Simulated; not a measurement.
Equation of state of YTl

```xyz
2
Lattice="3.7510 0.0000 0.0000 0.0000 3.7510 0.0000 0.0000 0.0000 3.7510" Properties=species:S:1:pos:R:3 pbc="T T T"
Y     1.8755    1.8755    1.8755
Tl    0.0000    0.0000    0.0000
```

Conventional cell: a = 3.751 Å, b = 3.751 Å, c = 3.751 Å, α = 90.00°, β = 90.00°, γ = 90.00°. Y (atom 1) has 8 Tl at 3.25 Å as nearest neighbours. Tl (atom 2) is surrounded by 8 Y at 3.25 Å.

The cell is COD entry 1527195, as deposited and not checked against the literature; nothing was relaxed.

Spin–orbit coupling is left out, though it moves levels of the heavy atoms by tenths of an eV or more.

Methods: DFT, PBE, all-electron LAPW, scalar-relativistic; DFT, PBE, PAW with the program's default frozen-core files, scalar-relativistic.

For LAPW: a Γ-centred 11×11×11 k mesh, Fermi–Dirac smearing of 0.08 eV, basis error target 0.25 meV/atom, no spin polarisation. PAW takes a cutoff of 420 eV at this cell. The runs share mesh, smearing and spin set-up. Plane-wave (PAW) pressures include the program's estimate of the Pulay term.

The cell above is scaled evenly, with fractional coordinates and shape held.

| V/V(cell) | V (Å³/atom) | P, LAPW (GPa) | P, PAW (GPa) | free energy over the lowest listed, PAW (meV/atom) |
| --- | --- | --- | --- | --- |
| 0.9405 | 24.818 | ? | ? | ? |
| 0.9800 | 25.861 | 3.81 | 3.81 | 16.4 |
| 1.0000 | 26.388 | 2.41 | 2.41 | 6.3 |
| 1.0200 | 26.916 | 1.16 | 1.16 | 0.4 |
| 1.0600 | 27.972 | -0.95 | -0.95 | 0.0 |

Fill in the row V/V(cell) = 0.9405.

P, LAPW (GPa) = 7.09, P, PAW (GPa) = 7.08, free energy over the lowest listed, PAW (meV/atom) = 51.5.

What do Birch–Murnaghan fits to the pressures give?

LAPW: V0 = 27.47 Å³/atom, B0 = 55 GPa, B0′ = 4.9; PAW: V0 = 27.47 Å³/atom, B0 = 55 GPa, B0′ = 4.9.

PAW's V0 lies -0.01 % from the all-electron value and its B0 0.0 %. Symmetry fixes shape and coordinates here, so this is the relaxed modulus.

Cost: 10 timed runs behind this (inputs of 2 atoms) took 4.1 to 32 s of wall time each (median 17 s), on one thread (processor not recorded). The program was a development build.
